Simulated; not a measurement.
# EuGe2 (P-3m1): exact exchange against the cheap answer (a further series)

How far do hybrid functionals move EuGe2 (P-3m1) from its cheap description, and at what price?

Program: an electronic-structure code. Level of theory: DFT at several levels, plane waves, PAW. These are calculated values, not measurements.

2 further runs of the same task are left out: 2 set aside as unsound or not needed.

**1. The system as given**

The structure is trigonal, space group P-3m1 (No. 164). Conventional cell: a = 4.125 Å, b = 4.125 Å, c = 4.790 Å, α = 90.00°, β = 90.00°, γ = 120.00°. Eu (site symmetry -3m) is surrounded by 6 Ge at 3.07 Å. Around Ge (site symmetry 3m) lie 3 Ge at 2.56 Å.

Structure file:

```xyz
3
Lattice="4.1249 0.0000 0.0000 -2.0624 3.5722 0.0000 0.0000 0.0000 4.7899" Properties=species:S:1:pos:R:3 pbc="T T T"
Eu    0.0000    0.0000    0.0000
Ge    2.0624    1.1907    2.8592
Ge    0.0000    2.3815    1.9306
```

An earlier run on this cell at PBE+U (U_eff = 6 eV on Eu 4f) gave 3.09 GPa at 23.526 Å³/atom (6×6×6 mesh), no gap, moments in the atoms' spheres Eu 6.88 μB. The cell is compressed at this level.

All runs below keep this geometry.

Levels to run, all on a 6×6×4 mesh: PBE0 form (fraction 0.3); HSE06; r²SCAN0 form (fraction 0.15). Hardware: 4 threads of Arm Neoverse V1, shared host.

An earlier series ran PBE with U = 6 eV on Eu 4f on this mesh: volume 23.526 Å³/atom, pressure 3.07 GPa, no gap, moments in the atoms' spheres Eu 6.88 μB.

**2. PBE0 form (fraction 0.3)**

Contents of input.yaml:

```yaml
crystal:
  lattice:
    - [4.1248700087, 0.0, 0.0]
    - [-2.0624350044, 3.5722422148, 0.0]
    - [0.0, 0.0, 4.7898835038]
  atoms:
    - { symbol: Eu, position: [0.0, 0.0, 0.0], spin: 7.57 }
    - { symbol: Ge, position: [0.6666666667, 0.3333333333, 0.5969324851] }
    - { symbol: Ge, position: [0.3333333333, 0.6666666667, 0.4030675149] }
basis:
  ecutwfc: 420
  ecutrho_ratio: 4
kpoints:
  mp_grid: { grid: [6, 6, 4] }
hamiltonian:
  xc: { exchange: pbe, correlation: pbe, exx: { coeff: 0.3 } }
scf:
  occupations: { method: gaussian, width: 0.05 }
  n_extra_bands: 15
output:
  forces: true
  stress: true
  eigenvalues: true
  populations: true
  hubbard: { sites: [{ species: Eu, l: f }] }
  dos: { projected: true, de: 0.02 }
magnetization:
  spin_polarized: true
checkpoint:
  read: start.run
  write: ck
  compress: false
  write_wavefunctions: false
  write_every: 100000
```

start.run holds the state of a PBE+U run on this cell.

Started as:

```sh
$ dft run input.yaml --threads 4 --pin off --max-ram 6144MiB --backend cpu --events-out ev --progress --plain --runs-dir out
```

After this run come: HSE06; r²SCAN0 form (fraction 0.15).

What does the calculation give? Wanted: for each run, exact exchange; change of gap; pressure; largest spin moment.

As calculated:

| level | exact exchange | gap on the mesh (eV) | change of gap (eV) | pressure (GPa) | largest spin moment (μB) | wall time | CPU time |
| --- | --- | --- | --- | --- | --- | --- | --- |
| PBE with U = 6 eV on Eu 4f (earlier series) | 0.00 | metal | 0 | 3.1 | 6.88 | 3 s | 10 s |
| PBE0 form (fraction 0.3) | 0.30 | metal | 0 | 1.7 | 6.91 | 97 s | 5.9 min |
| HSE06 | 0.25 | metal | 0 | 1.9 | 6.89 | 76 s | 4.6 min |
| r²SCAN0 form (fraction 0.15) | 0.15 | metal | 0 | 1.1 | 6.89 | 2 min | 7.2 min |

Changes count from PBE with U = 6 eV on Eu 4f. Times are on 4 threads of Arm Neoverse V1, shared host; the hybrid runs also made densities of states.

Every hybrid shown leaves the cell metallic on this mesh. The pressure spans 1.1 to 3.1 GPa, negative where a level wants a smaller cell on this coarse mesh, whose own error is in all of them. «metal» means no gap on the mesh; bands that overlap can still move apart without opening one. The median run with exact exchange took 35 times the CPU time of the cheap one, which started from a converged state. The cutoffs differ: 500 eV for r²SCAN0 form (fraction 0.15), 420 eV otherwise. Gaps are over this coarse mesh alone, and total energies of different levels can't be compared. With a Hubbard U or exact exchange the result depends on the state in which the open shell ends, and a lower one can't be excluded. The program warned that the SCF threshold is loose for the stress of this hybrid run. For a metal under a hybrid functional this mesh is coarse. Spin–orbit coupling is left out, though the cell holds Eu; it splits the 4f levels.
